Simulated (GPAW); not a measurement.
# ZnS (Wurtzite-2H) (P6_3mc) in GPAW: a series of runs

Aim: see how the results for ZnS (Wurtzite-2H) move with the level of theory and the settings. Levels: revPBE, PBE. Tasks: relaxation of cell and atoms, single point.

Program: GPAW 26.7.0. These are calculated values, not measurements. Logs are shortened: lines on timing, memory, paths and dates and some standing lists are left out, and cuts for length are marked. The log counts tension as positive stress, the text compression.

**Experimental background.**

A printed reference work, monograph reports, for a bulk crystal of ZnS at 4 K: band gap 3.911 eV (direct).

The results are compared with them further down.

## Step 1: Starting point

The structure is hexagonal, space group P6_3mc (No. 186). The conventional cell has a = 3.811 Å, b = 3.811 Å, c = 6.234 Å, α = 90.00°, β = 90.00°, γ = 120.00°. Zn (site symmetry 3m) has 4 S at 2.31 to 2.40 Å as nearest neighbours. S (site symmetry 3m) is surrounded by 4 Zn at 2.31 to 2.40 Å.

## Step 2: Relaxation of cell and atoms, revPBE

The input, run.py:

```python
from ase import Atoms
from ase.filters import FrechetCellFilter
from ase.io import write
from ase.optimize import FIRE
from gpaw import GPAW, PW

atoms = Atoms(['Zn', 'Zn', 'S', 'S'],
              cell=[[3.811, 0.0, 0.0],
                    [-1.9055, 3.3004228138, 0.0],
                    [0.0, 0.0, 6.234]],
              scaled_positions=[[0.6666666667, 0.3333333333, 0.5],
                                [0.3333333333, 0.6666666667, 0.0],
                                [0.6666666667, 0.3333333333, 0.885],
                                [0.3333333333, 0.6666666667, 0.385]],
              pbc=True)

calc = GPAW(mode=PW(600),
            xc='revPBE',
            kpts={'size': (8, 8, 5), 'gamma': True},
            occupations={'name': 'fermi-dirac', 'width': 0.05},
            nbands=31,
            convergence={'density': 1e-05, 'forces': 0.0001},
            maxiter=150,
            txt='gpaw.txt')
atoms.calc = calc
opt = FIRE(FrechetCellFilter(atoms), trajectory='relax.traj', logfile='-')
done = opt.run(fmax=0.02, steps=100)
calc.write('gs.gpw')
write('result.traj', atoms)
print('Converged:', done)
print('Cell:', atoms.cell.cellpar().round(4))
print('Volume:', round(atoms.get_volume(), 4))
print(atoms.get_scaled_positions().round(5))
```

Potentials or basis: the program's PAW data sets (release 1.2.1) made for this functional, pw.

Run with:

```bash
> OMP_NUM_THREADS=1 python run.py
```

gpaw.txt:

```text
__  _  _
 | _ |_)|_||  |
 |__||  | ||/\| - 26.7.0

Input parameters:
  mode=PW(ecut=600.0),
  convergence={'density': 1e-05, 'forces': 0.0001},
  kpts=MonkhorstPack(size=(8, 8, 5), gamma=True),
  maxiter=150,
  nbands=31,
  occupations=Occupations(name='fermi-dirac', width=0.05),
  xc=XC(name='revPBE')

Diagonalizing LCAO Hamiltonian
Converting LCAO to pw mode

            S

            Zn
        S

        Zn

Atoms  # Å, Bohr magnetons
|   | symbol |         x |        y |        z |    initial magnetic moments |
|---|--------|-----------|----------|----------|-----------------------------|
| 0 |     Zn |  1.905500 | 1.100141 | 3.117000 | ( 0.0000,  0.0000,  0.0000) |
| 1 |     Zn | -0.000000 | 2.200282 | 0.000000 | ( 0.0000,  0.0000,  0.0000) |
| 2 |      S |  1.905500 | 1.100141 | 5.517090 | ( 0.0000,  0.0000,  0.0000) |
| 3 |      S | -0.000000 | 2.200282 | 2.400090 | ( 0.0000,  0.0000,  0.0000) |

Unit cell  # Å
| periodic |         x |        y |        z |  lengths |     angles |
|----------|-----------|----------|----------|----------|------------|
|      yes |  3.811000 | 0.000000 | 0.000000 | 3.811000 |  90.000000 |
|      yes | -1.905500 | 3.300423 | 0.000000 | 3.811000 |  90.000000 |
|      yes |  0.000000 | 0.000000 | 6.234000 | 6.234000 | 120.000000 |

Number of symmetries: 6
Symmetry operations  # r_c * U_cc + t_c -> r_c
|   | kind |            matrix            |
|---|------|------------------------------|
| 0 |  σ   |  1, 1, 0,  0,-1, 0,  0, 0, 1 |
| 1 |  E   |  1, 0, 0,  0, 1, 0,  0, 0, 1 |
| 2 |  C3  |  0, 1, 0, -1,-1, 0,  0, 0, 1 |
| 3 |  σ   |  0,-1, 0, -1, 0, 0,  0, 0, 1 |
| 4 |  σ   | -1, 0, 0,  1, 1, 0,  0, 0, 1 |
| 5 |  C3  | -1,-1, 0,  1, 0, 0,  0, 0, 1 |
[... 1664 lines left out ...]
Stress tensor  # eV/Ang^3
|         x |         y |         z |
|-----------|-----------|-----------|
| -0.000218 |  0.000000 |  0.000000 |
|  0.000000 | -0.000218 |  0.000000 |
|  0.000000 |  0.000000 | -0.008202 |

Forces  # eV/Ang
|       x |       y |        z |
|---------|---------|----------|
| 0.00000 | 0.00000 | -0.09072 |  # Zn   0
| 0.00000 | 0.00000 | -0.09073 |  # Zn   1
| 0.00000 | 0.00000 |  0.09071 |  # S    2
| 0.00000 | 0.00000 |  0.09069 |  # S    3

Interpolating wave functions to new cell

            S

            Zn
        S
[... 1432 lines left out ...]
Stress tensor  # eV/Ang^3
|         x |         y |         z |
|-----------|-----------|-----------|
| -0.000425 |  0.000000 |  0.000000 |
|  0.000000 | -0.000425 | -0.000000 |
|  0.000000 |  0.000000 | -0.004031 |

Forces  # eV/Ang
|       x |       y |        z |
|---------|---------|----------|
| 0.00000 | 0.00000 | -0.01746 |  # Zn   0
| 0.00000 | 0.00000 | -0.01747 |  # Zn   1
| 0.00000 | 0.00000 |  0.01747 |  # S    2
| 0.00000 | 0.00000 |  0.01748 |  # S    3

Interpolating wave functions to new cell

            S

            Zn
        S
[... 1611 lines left out ...]
SCF iterations
|iter     | |      energy | eigst |  dens |force |
|---------|-|-------------|-------|-------|------|
|iter:   1| |  -12.661838 | -4.32 |       |      |
|iter:   2| |  -12.661837 | -6.01 | -3.80 |      |
|iter:   3| |  -12.661832c| -6.03 | -3.84 |      |
|iter:   4| |  -12.661833c| -7.99c| -4.60 |      |
|iter:   5| |  -12.661833c| -8.84c| -4.97 |      |
|iter:   6| |  -12.661833c| -9.58c| -5.56c|      |
|iter:   7| |  -12.661833c| -8.71c| -5.91c|-3.97 |
|iter:   8| |  -12.661833c|-10.46c| -6.68c|-4.63c|

Converged in 8 steps
Energy contributions relative to reference atoms: (reference = -119451.774830)

Energy contributions:
  Kinetic:          18.853857
  Coulomb:         -16.355471
  Zero:              0.136823
  External:          0.000000
  Xc:              -15.297042
  Entropy:          -0.000000
  Spinorbit:         0.000000
  ----------------------------
  Free energy:     -12.661833
  Extrapolated:    -12.661833
[... 216 lines left out ...]
SCF iterations
|iter     | |      energy | eigst |  dens |force |
|---------|-|-------------|-------|-------|------|
|iter:   1| |  -12.661862 | -4.15 |       |      |
|iter:   2| |  -12.661861 | -5.84 | -3.72 |      |
|iter:   3| |  -12.661853c| -5.85 | -3.76 |      |
|iter:   4| |  -12.661854c| -7.82c| -4.52 |      |
|iter:   5| |  -12.661854c| -8.67c| -4.90 |      |
|iter:   6| |  -12.661854c| -9.41c| -5.48c|      |
|iter:   7| |  -12.661854c| -8.59c| -5.83c|-3.88 |
|iter:   8| |  -12.661854c|-10.30c| -6.60c|-4.55c|

Converged in 8 steps
Energy contributions relative to reference atoms: (reference = -119451.774830)

Energy contributions:
  Kinetic:          18.850988
  Coulomb:         -16.353284
  Zero:              0.136827
  External:          0.000000
  Xc:              -15.296385
  Entropy:          -0.000000
  Spinorbit:         0.000000
  ----------------------------
  Free energy:     -12.661854
  Extrapolated:    -12.661854
[... 216 lines left out ...]
SCF iterations
|iter     | |      energy | eigst |  dens |force |
|---------|-|-------------|-------|-------|------|
|iter:   1| |  -12.661890 | -4.00 |       |      |
|iter:   2| |  -12.661888 | -5.70 | -3.65 |      |
|iter:   3| |  -12.661877c| -5.71 | -3.69 |      |
|iter:   4| |  -12.661877c| -7.68c| -4.46 |      |
|iter:   5| |  -12.661877c| -8.54c| -4.84 |      |
|iter:   6| |  -12.661877c| -9.27c| -5.42c|      |
|iter:   7| |  -12.661877c| -8.48c| -5.76c|-3.81 |
|iter:   8| |  -12.661877c|-10.18c| -6.53c|-4.47c|

Converged in 8 steps
Energy contributions relative to reference atoms: (reference = -119451.774830)

Energy contributions:
  Kinetic:          18.847604
  Coulomb:         -16.350705
  Zero:              0.136833
  External:          0.000000
  Xc:              -15.295609
  Entropy:          -0.000000
  Spinorbit:         0.000000
  ----------------------------
  Free energy:     -12.661877
  Extrapolated:    -12.661877
[... 216 lines left out ...]
SCF iterations
|iter     | |      energy | eigst |  dens |force |
|---------|-|-------------|-------|-------|------|
|iter:   1| |  -12.661918 | -3.89 |       |      |
|iter:   2| |  -12.661916 | -5.58 | -3.59 |      |
|iter:   3| |  -12.661901c| -5.60 | -3.63 |      |
|iter:   4| |  -12.661901c| -7.58c| -4.41 |      |
|iter:   5| |  -12.661901c| -8.42c| -4.78 |      |
|iter:   6| |  -12.661901c| -9.15c| -5.36c|      |
|iter:   7| |  -12.661901c| -8.40c| -5.70c|-3.74 |
|iter:   8| |  -12.661901c|-10.07c| -6.48c|-4.41c|

Converged in 8 steps
Energy contributions relative to reference atoms: (reference = -119451.774830)

Energy contributions:
  Kinetic:          18.843737
  Coulomb:         -16.347758
  Zero:              0.136839
  External:          0.000000
  Xc:              -15.294719
  Entropy:          -0.000000
  Spinorbit:         0.000000
  ----------------------------
  Free energy:     -12.661901
  Extrapolated:    -12.661901
[... 299 lines left out ...]
Atoms  # Å, Bohr magnetons
|   | symbol |         x |        y |        z |    initial magnetic moments |
|---|--------|-----------|----------|----------|-----------------------------|
| 0 |     Zn |  1.943433 | 1.122041 | 3.205660 | ( 0.0000,  0.0000,  0.0000) |
| 1 |     Zn | -0.000000 | 2.244083 | 0.029386 | ( 0.0000,  0.0000,  0.0000) |
| 2 |      S |  1.943433 | 1.122041 | 5.592624 | ( 0.0000,  0.0000,  0.0000) |
| 3 |      S | -0.000000 | 2.244083 | 2.416349 | ( 0.0000,  0.0000,  0.0000) |

Unit cell  # Å
| periodic |         x |        y |        z |  lengths |     angles |
|----------|-----------|----------|----------|----------|------------|
|      yes |  3.886865 | 0.000000 | 0.000000 | 3.886865 |  90.000000 |
|      yes | -1.943433 | 3.366124 | 0.000000 | 3.886865 |  90.000000 |
|      yes | -0.000000 | 0.000000 | 6.352548 | 6.352548 | 120.000000 |

Number of symmetries: 6
Symmetry operations  # r_c * U_cc + t_c -> r_c
|   | kind |            matrix            |
|---|------|------------------------------|
| 0 |  σ   |  1, 1, 0,  0,-1, 0,  0, 0, 1 |
| 1 |  E   |  1, 0, 0,  0, 1, 0,  0, 0, 1 |
| 2 |  C3  |  0, 1, 0, -1,-1, 0,  0, 0, 1 |
| 3 |  σ   |  0,-1, 0, -1, 0, 0,  0, 0, 1 |
| 4 |  σ   | -1, 0, 0,  1, 1, 0,  0, 0, 1 |
| 5 |  C3  | -1,-1, 0,  1, 0, 0,  0, 0, 1 |
[... 188 lines left out ...]
Gap: 2.084 eV
Transition (v -> c):
  (s=0, k=0, n=17, [0.00, 0.00, 0.00]) -> (s=0, k=0, n=18, [0.00, 0.00, 0.00])
No difference between direct/indirect transitions

Stress tensor  # eV/Ang^3
|        x |        y |         z |
|----------|----------|-----------|
| 0.000045 | 0.000000 |  0.000000 |
| 0.000000 | 0.000045 | -0.000000 |
| 0.000000 | 0.000000 | -0.000678 |

Forces  # eV/Ang
|        x |       y |        z |
|----------|---------|----------|
|  0.00000 | 0.00000 |  0.01703 |  # Zn   0
| -0.00000 | 0.00000 |  0.01704 |  # Zn   1
|  0.00000 | 0.00000 | -0.01700 |  # S    2
| -0.00000 | 0.00000 | -0.01700 |  # S    3

# Writing to gs.gpw (mode='')
```

It took 20 min on 1 thread of Arm Neoverse V2, shared host; peak memory 0.54 GiB.

What came out:

- Free energy: -12.6620 eV
- Relaxed volume: 20.78 Å³/atom
- Relaxed cell: a = 3.887 Å, b = 3.887 Å, c = 6.353 Å, α = 90.00°, β = 90.00°, γ = 120.00°
- Space group after relaxing (to 0.05 Å): P6_3mc (No. 186)
- Energy gained by relaxing: 21.1 meV/atom
- Ionic steps: 25
- Pressure after relaxing: 0.0 GPa
- Largest force after relaxing: 0.017 eV/Å
- Band gap on the k mesh: 2.08 eV, direct

Forces in eV/Å, atoms in the order of the input:
```
Zn   0.000  0.000  0.017
Zn   0.000  0.000  0.017
S    0.000  0.000 -0.017
S    0.000  0.000 -0.017
```

Step by step:
| step | energy change (eV) | largest force (eV/Å) | pressure (GPa) | volume (Å³) |
| --- | --- | --- | --- | --- |
| 1 | 0.0000 | 0.3371 | 4.46 | 78.41 |
| 2 | -0.0135 | 0.2976 | 4.09 | 78.73 |
| 3 | -0.0355 | 0.2224 | 3.40 | 79.35 |
| 4 | -0.0583 | 0.1206 | 2.51 | 80.24 |
| 5 | -0.0747 | 0.0068 | 1.50 | 81.33 |
| 6 | -0.0808 | 0.0941 | 0.47 | 82.58 |
| 7 | -0.0810 | 0.0907 | 0.46 | 82.58 |
| 8 | -0.0813 | 0.0842 | 0.44 | 82.60 |
| 9 | -0.0817 | 0.0747 | 0.42 | 82.63 |
| 10 | -0.0822 | 0.0628 | 0.39 | 82.67 |
| 11 | -0.0827 | 0.0488 | 0.35 | 82.71 |
| 12 | -0.0832 | 0.0335 | 0.31 | 82.76 |
| 13 | -0.0836 | 0.0175 | 0.26 | 82.82 |
| 14 | -0.0839 | 0.0001 | 0.20 | 82.90 |
| 15 | -0.0841 | 0.0177 | 0.13 | 82.99 |
| 16 | -0.0841 | 0.0327 | 0.05 | 83.09 |
| 17 | -0.0841 | 0.0324 | 0.05 | 83.09 |
| 18 | -0.0841 | 0.0317 | 0.05 | 83.10 |
| 19 | -0.0841 | 0.0307 | 0.05 | 83.10 |
| 20 | -0.0842 | 0.0292 | 0.05 | 83.10 |
| 21 | -0.0842 | 0.0275 | 0.04 | 83.10 |
| 22 | -0.0842 | 0.0255 | 0.04 | 83.10 |
| 23 | -0.0842 | 0.0232 | 0.04 | 83.11 |
| 24 | -0.0843 | 0.0204 | 0.04 | 83.11 |
| 25 | -0.0843 | 0.0170 | 0.03 | 83.11 |

Final structure:
```
Zn S
1.0
     3.88687    0.00000    0.00000
    -1.94343    3.36612    0.00000
     0.00000    0.00000    6.35255
Zn S
2 2
Direct
  0.66667 0.33333 0.50463
  0.33333 0.66667 0.00463
  0.66667 0.33333 0.88037
  0.33333 0.66667 0.38037
```

Caveat: the real-space grid changes only in steps as the cell moves.

## Step 3: Single point, PBE

The input, run.py:

```python
from ase.dft.bandgap import bandgap
from ase.io import read, write
from ase.units import GPa
from gpaw import GPAW, PW

atoms = read('POSCAR')

calc = GPAW(mode=PW(600),
            xc='PBE',
            kpts={'size': (8, 8, 5), 'gamma': True},
            occupations={'name': 'methfessel-paxton', 'order': 0, 'width': 0.012},
            nbands=31,
            convergence={'density': 1e-05, 'energy': 1e-05},
            maxiter=150,
            txt='gpaw.txt')
atoms.calc = calc
energy = atoms.get_potential_energy()
forces = atoms.get_forces()
stress = atoms.get_stress()
calc.write('gs.gpw')
write('result.traj', atoms)
print(f'Energy: {energy:.6f} eV')
print('Forces (eV/A):')
print(forces.round(4))
print('Stress (GPa):', (stress / GPa).round(3))
print('Fermi level:', round(calc.get_fermi_level(), 4), 'eV')
print(f'Gap: {bandgap(calc)[0]:.4f} eV, direct: {bandgap(calc, direct=True)[0]:.4f} eV')
```

The input, POSCAR:

```
ZnS
1.0
    3.8110000000      0.0000000000      0.0000000000
   -1.9055000000      3.3004228138      0.0000000000
    0.0000000000      0.0000000000      6.2340000000
Zn S
2 2
Direct
    0.6666666667      0.3333333333      0.5000000000
    0.3333333333      0.6666666667      0.0000000000
    0.6666666667      0.3333333333      0.8850000000
    0.3333333333      0.6666666667      0.3850000000
```

Potentials or basis: GPAW PAW data sets (gpaw-data 1.2.1), pw.

Run with:

```bash
> OMP_NUM_THREADS=1 python run.py
```

It took 52 s on 1 thread of Arm Neoverse V2, shared host; peak memory 0.23 GiB.

It converged, with:

| Item | Value |
| --- | --- |
| Free energy | -13.8062 eV |
| Pressure | 2.4 GPa |
| Largest force | 0.328 eV/Å |
| Band gap on the k mesh | 2.24 eV, direct |

Forces in eV/Å, atoms in the order of the input:
```
Zn   0.000  0.000  0.328
Zn   0.000  0.000  0.328
S    0.000  0.000 -0.328
S    0.000  0.000 -0.328
```

Stress tensor (GPa, compression positive):
```
3.07 0.00 0.00
0.00 3.07 0.00
0.00 0.00 0.95
```

Levels at points of the mesh, in eV from the valence-band top:
```tsv
k point	band 14	band 15	band 16	band 17	band 18	band 19	band 20	band 21	band 22	band 23
(0.00, 0.00, 0.00)	-0.86	-0.86	-0.01	-0.01	0.00	2.24	2.99	6.28	6.28	6.58
(0.50, 0.50, 0.00)	-4.21	-3.15	-2.25	-1.56	-0.98	3.61	4.26	5.17	7.10	7.40
```

## Step 4: Comparison with measurements

Step 3. Against the measured gap of ZnS, 3.911 eV (direct; 4 K; a printed reference work, monograph), the calculated 2.24 eV is off by -1.67 eV. The value is that of PBE, without temperature or zero-point motion. Semilocal functionals fall short of measured gaps as a rule.
